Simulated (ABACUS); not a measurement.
# TaSe2 (R3m) in ABACUS: reference runs

Reference runs on TaSe2: the cell as given.

Everything below comes from runs of ABACUS 3.10.1. Logs are shortened: lines on timing, memory, paths and dates and some standing lists are left out, and cuts for length are marked.

### 1 The crystal as given

Symmetry: R3m, No. 160, trigonal system. The conventional cell has a = 3.472 Å, b = 3.472 Å, c = 20.218 Å, α = 90.00°, β = 90.00°, γ = 120.00°. Ta (site symmetry 3m) is surrounded by 6 Se at 2.60 to 2.61 Å. Se (site symmetry 3m) has 3 Ta at 2.61 Å as nearest neighbours. Around Se (site symmetry 3m) lie 3 Ta at 2.60 Å.

Measurements of this composition are mostly on another form, of space group No. 194.

### 2 Single point, PBE

INPUT reads:

```
INPUT_PARAMETERS
suffix              TaSe2
calculation         scf
basis_type          pw
pseudo_dir          ./
symmetry            1
dft_functional      pbe
ecutwfc             87
pseudo_rcut         10
nspin               1
nbands              28
ks_solver           dav
smearing_method     fd
smearing_sigma      0.00367493
scf_thr             1e-08
scf_nmax            100
mixing_type         broyden
mixing_beta         0.7
cal_force           1
cal_stress          1
out_chg             1
out_pot             2
out_elf             1
```

STRU reads:

```
ATOMIC_SPECIES
Ta 180.9479 Ta.upf
Se 78.9710 Se.upf

LATTICE_CONSTANT
1.8897261246

LATTICE_VECTORS
1.7359040624 1.0022246777 6.7392678700
-1.7359040624 1.0022246777 6.7392678700
0.0000000000 -2.0044493554 6.7392678700

ATOMIC_POSITIONS
Direct

Ta
0.0
1
0.9999379300 0.9999379300 0.9999379300 1 1 1

Se
0.0
2
0.5841710600 0.5841710600 0.5841710600 1 1 1
0.7488910100 0.7488910100 0.7488910100 1 1 1
```

KPT reads:

```
K_POINTS
0
Gamma
9 9 9 0 0 0
```

Potentials or basis: PseudoDojo NC SR 0.4.1 PBE standard, plane waves.

Started as:

```sh
OMP_NUM_THREADS=1 mpirun -np 4 abacus > log
```

running log:

```text
ABACUS v3.10.1

               Atomic-orbital Based Ab-initio Computation at UStc

 ------------------------------------------------------------------------------------

 READING GENERAL INFORMATION
                           global_out_dir = OUT.TaSe2/
                           global_in_card = INPUT
                               pseudo_dir = ./
[... 8 lines left out ...]

 READING ATOM TYPE 1
                               atom label = Ta
                      L=0, number of zeta = 1
                      L=1, number of zeta = 1
                      L=2, number of zeta = 1
             number of atom for this type = 1

 READING ATOM TYPE 2
                               atom label = Se
                      L=0, number of zeta = 1
                      L=1, number of zeta = 1
                      L=2, number of zeta = 1
             number of atom for this type = 2

                        TOTAL ATOM NUMBER = 3
DIRECT COORDINATES
    atom                   x                   y                   z     mag                  vx                  vy                  vz
taud_Ta1            0.9999379300        0.9999379300        0.9999379300  0.0000        0.0000000000        0.0000000000        0.0000000000
taud_Se1            0.5841710600        0.5841710600        0.5841710600  0.0000        0.0000000000        0.0000000000        0.0000000000
taud_Se2            0.7488910100        0.7488910100        0.7488910100  0.0000        0.0000000000        0.0000000000        0.0000000000

                          Volume (Bohr^3) = 474.735
                             Volume (A^3) = 70.3484

 Lattice vectors: (Cartesian coordinate: in unit of a_0)
              +1.7359            +1.00222            +6.73927
              -1.7359            +1.00222            +6.73927
                   +0            -2.00445            +6.73927
 Reciprocal vectors: (Cartesian coordinate: in unit of 2 pi/a_0)
            +0.288034           +0.166297          +0.0494614
            -0.288034           +0.166297          +0.0494614
                   +0           -0.332593          +0.0494614
 The esolver type has been set to : ksdft_pw

                PAO radial cut off (Bohr) = 10

 Read in pseudopotential file is Ta.upf
                     pseudopotential type = NC
          exchange-correlation functional = PBE
                 nonlocal core correction = 1
                        valence electrons = 13
                                     lmax = 3
                           number of zeta = 4
                     number of projectors = 8
                           L of projector = 0
                           L of projector = 0
                           L of projector = 1
                           L of projector = 1
                           L of projector = 2
                           L of projector = 2
                           L of projector = 3
                           L of projector = 3
                PAO radial cut off (Bohr) = 10

 Read in pseudopotential file is Se.upf
                     pseudopotential type = NC
          exchange-correlation functional = PBE
                 nonlocal core correction = 1
                        valence electrons = 16
                                     lmax = 2
                           number of zeta = 3
                     number of projectors = 6
                           L of projector = 0
                           L of projector = 0
                           L of projector = 1
                           L of projector = 1
                           L of projector = 2
                           L of projector = 2
     initial pseudo atomic orbital number = 28

 SETUP THE ELECTRONS NUMBER
            electron number of element Ta = 13
      total electron number of element Ta = 13
            electron number of element Se = 16
      total electron number of element Se = 32
            AUTOSET number of electrons:  = 45
                           occupied bands = 23
                                   NBANDS = 28
                                   NLOCAL = 27

%%%%%%%%%%%%%%%%%%%%%%%%%%%%%%%%%%%%%%%%%%%%%%%%%%%%%%%%%%%%%%%%%%%%%%%%%%%%%%%%%%%%%%%%%%%%%%%%%%%%%%%%%%
 Warning: the number of valence electrons in pseudopotential > 5 for Ta: [Xe] 4f14 5d3 6s2
 Warning: the number of valence electrons in pseudopotential > 6 for Se: [Ar] 3d10 4s2 4p4
 Pseudopotentials with additional electrons can yield (more) accurate outcomes, but may be less efficient.
 If you're confident that your chosen pseudopotential is appropriate, you can safely ignore this warning.
%%%%%%%%%%%%%%%%%%%%%%%%%%%%%%%%%%%%%%%%%%%%%%%%%%%%%%%%%%%%%%%%%%%%%%%%%%%%%%%%%%%%%%%%%%%%%%%%%%%%%%%%%%

 SETUP THE PLANE WAVE BASIS
 energy cutoff for charge/potential (unit:Ry) = 348
            fft grid for charge/potential = [ 80, 80, 80 ]
                        fft grid division = [ 1, 1, 1 ]
        big fft grid for charge/potential = [ 80, 80, 80 ]
                                     nbxx = 128000
                                     nrxx = 128000

 SETUP PLANE WAVES FOR CHARGE/POTENTIAL
                    number of plane waves = 52137
                         number of sticks = 2343

 PARALLEL PW FOR CHARGE/POTENTIAL
     PROC   COLUMNS(POT)             PW
        1            586          13035
        2            586          13035
        3            586          13034
        4            585          13033
 --------------- sum -------------------
        4           2343          52137
                            number of |g| = 3624
                                  max |g| = 31.4782
                                  min |g| = 0.0220178

----------- Double Check Mixing Parameters Begin ------------
mixing_type: broyden
mixing_beta: 0.7
mixing_gg0: 1
mixing_gg0_min: 0.1
mixing_ndim: 8
----------- Double Check Mixing Parameters End ------------

 LATTICE VECTORS: (CARTESIAN COORDINATE: IN UNIT OF A0)
[... 23 lines left out ...]
              PURE POINT GROUP OPERATIONS = 6
                   SPACE GROUP OPERATIONS = 6
                                       C2 = 0
                                       C3 = 2
                                       C4 = 0
                                       C6 = 0
                                       S1 = 3
                                       S3 = 0
                                       S4 = 0
                                       S6 = 0
                              POINT GROUP = C_3v
                                       C2 = 0
                                       C3 = 2
                                       C4 = 0
                                       C6 = 0
                                       S1 = 3
                                       S3 = 0
                                       S4 = 0
                                       S6 = 0
               POINT GROUP IN SPACE GROUP = C_3v

 SETUP K-POINTS
                                    nspin = 1
                   Input type of k points = Monkhorst-Pack(Gamma)
                                   nkstot = 729
                       right hand lattice = 1
(for reciprocal lattice: )
                             BRAVAIS TYPE = 7
                     BRAVAIS LATTICE NAME = 07. Rhombohedral (Trigonal) cell
                                    ibrav = 7
                       right hand lattice = 1
(for k-lattice: )
                             BRAVAIS TYPE = 7
                     BRAVAIS LATTICE NAME = 07. Rhombohedral (Trigonal) cell
                                    ibrav = 7
                       right hand lattice = 1
                        ROTATION MATRICES = 12
                               nkstot_ibz = 85
K-POINTS REDUCTION ACCORDING TO SYMMETRY
     IBZ    DIRECT_X    DIRECT_Y    DIRECT_Z  WEIGHT  ibz2bz
       1  0.00000000  0.00000000  0.00000000  0.0014       0
       2  0.11111111  0.00000000  0.00000000  0.0082       1
       3  0.22222222  0.00000000  0.00000000  0.0082       2
       4  0.33333333  0.00000000  0.00000000  0.0082       3
       5  0.44444444  0.00000000  0.00000000  0.0082       4
       6  0.11111111  0.11111111  0.00000000  0.0082      10
[... 22 lines left out ...]
      29  0.11111111  0.11111111  0.44444444  0.0082      94
      30 -0.11111111 -0.11111111  0.44444444  0.0082      95
[... 55 further k points ...]

                               nkstot now = 85
[... K-POINTS DIRECT COORDINATES: 85 rows ...]

           k-point number in this process = 85
       minimum distributed K point number = 85
[... stars of the k points ...]

[... K-POINTS CARTESIAN COORDINATES: 85 rows ...]

[... K-POINTS DIRECT COORDINATES: 85 rows ...]

 SETUP PLANE WAVES FOR WAVE FUNCTIONS
     energy cutoff for wavefunc (unit:Ry) = 87
              fft grid for wave functions = [ 80, 80, 80 ]
                    number of plane waves = 8801
                         number of sticks = 713

 PARALLEL PW FOR WAVE FUNCTIONS
     PROC   COLUMNS(POT)             PW
        1            178           2200
        2            178           2200
        3            178           2200
        4            179           2201
 --------------- sum -------------------
        4            713           8801

 SETUP NONLOCAL PSEUDOPOTENTIALS IN PLANE WAVE BASIS
 Ta non-local projectors:
 projector 1 L=0
 projector 2 L=0
 projector 3 L=1
 projector 4 L=1
 projector 5 L=2
 projector 6 L=2
 projector 7 L=3
 projector 8 L=3
 Se non-local projectors:
 projector 1 L=0
 projector 2 L=0
 projector 3 L=1
 projector 4 L=1
 projector 5 L=2
 projector 6 L=2
      TOTAL NUMBER OF NONLOCAL PROJECTORS = 68

 Init Non-Local PseudoPotential table :
 Init Non-Local-Pseudopotential done.

                                     npwx = 1645

 Make real space PAO into reciprocal space.
       max mesh points in Pseudopotential = 1001
     dq(describe PAO in reciprocal space) = 0.01
                                    max q = 1124

 number of pseudo atomic orbitals for Ta is 4
WARNING: norm of atomic wavefunction # 3 of atomic type Ta is 0.999937, renormalized
WARNING: norm of atomic wavefunction # 4 of atomic type Ta is 0.999865, renormalized

 number of pseudo atomic orbitals for Se is 3
WARNING: norm of atomic wavefunction # 3 of atomic type Se is 0.999991, renormalized

 -------------------------------------------
 SELF-CONSISTENT
 -------------------------------------------
                                 init_chg = atomic

 PW ALGORITHM --------------- ION=   1  ELEC=   1--------------------------------
 Notice: Threshold on eigenvalues was too large.
 hsover_error=0.45 > DRHO=0.0822078
 Origin diag ethr = 0.01
 New diag ethr = 0.000182684

 Density error is 0.0811242526393
                          Error Threshold = 0.000182684110098
----------------------------------------------------------
     Energy           Rydberg                 eV
----------------------------------------------------------
 E_KohnSham     -615.3132714872      -8371.7665472472
 E_Harris       -613.9590758976      -8353.3417710218
 E_Fermi        0.7662395945         10.4252245184
----------------------------------------------------------
[... 75 lines left out ...]
 Density error is 4.68318635576e-09
                          Error Threshold = 9.70166646948e-11
----------------------------------------------------------
     Energy           Rydberg                 eV
----------------------------------------------------------
 E_KohnSham     -615.3319281885      -8372.0203846904
 E_KS(sigma->0) -615.3311305084      -8372.0095316959
 E_Harris       -615.3315536058      -8372.0152882317
 E_band         -66.5055268701       -904.8541139259
 E_one_elec     -338.7477028746      -4608.8989435049
 E_Hartree      180.3288555380       2453.4999491355
 E_xc           -126.4642045684      -1720.6337751676
 E_Ewald        -330.4472809234      -4495.9659091645
 E_entropy(-TS) -0.0015953602        -0.0217059888
 E_descf        0.0000000000         0.0000000000
 E_exx          0.0000000000         0.0000000000
 E_Fermi        0.7674060120         10.4410944421
----------------------------------------------------------

 charge density convergence is achieved
 final etot is -8372.0203847 eV
 EFERMI = 10.441094442 eV
The vacuum level is 10.816540934 eV

 STATE ENERGY(eV) AND OCCUPATIONS    NSPIN == 1
 1/85 kpoint (Cartesian) = 0.0000 0.0000 0.0000 (1617 pws)
       1       -57.7399     0.00274348
       2       -36.8066     0.00274348
       3       -36.8066     0.00274348
       4       -36.8022     0.00274348
       5       -36.8022     0.00274348
       6       -36.7751     0.00274348
[... 170 lines left out ...]
      27        13.9022    1.42418e-32
      28        15.4385    6.44323e-46

[... levels at 79 further k points ...]

------------------------------------------------------------------------------------------
 TOTAL-FORCE (eV/Angstrom)
------------------------------------------------------------------------------------------
                       Ta1         0.0000000000         0.0000000000        -0.0074207847
                       Se1         0.0000000000         0.0000000000        -0.1285629167
                       Se2         0.0000000000         0.0000000000         0.1359837013
------------------------------------------------------------------------------------------

----------------------------------------------------------------
 TOTAL-STRESS (KBAR)
----------------------------------------------------------------
         5.2409316552        -0.0000000000        -0.0000000000
         0.0000000000         5.2409316553         0.0000000000
        -0.0000000000         0.0000000000        15.4158187591
----------------------------------------------------------------
 TOTAL-PRESSURE: 8.632561 KBAR

 --------------------------------------------
 !FINAL_ETOT_IS -8372.0203846903605154 eV
 --------------------------------------------
```

Run time: 9.8 min. Hardware: 4 MPI ranks of AMD EPYC 7R43 (Zen 3), shared host; peak memory 0.6 GiB.

Results:

* Free energy: -8372.0204 eV
* Pressure: 0.9 GPa
* Largest force: 0.136 eV/Å
* Band gap on the k mesh: none (metal or under the smearing width)

Forces in eV/Å, atoms in the order of the input:
```
Ta   0.000  0.000 -0.007
Se   0.000  0.000 -0.129
Se   0.000  0.000  0.136
```
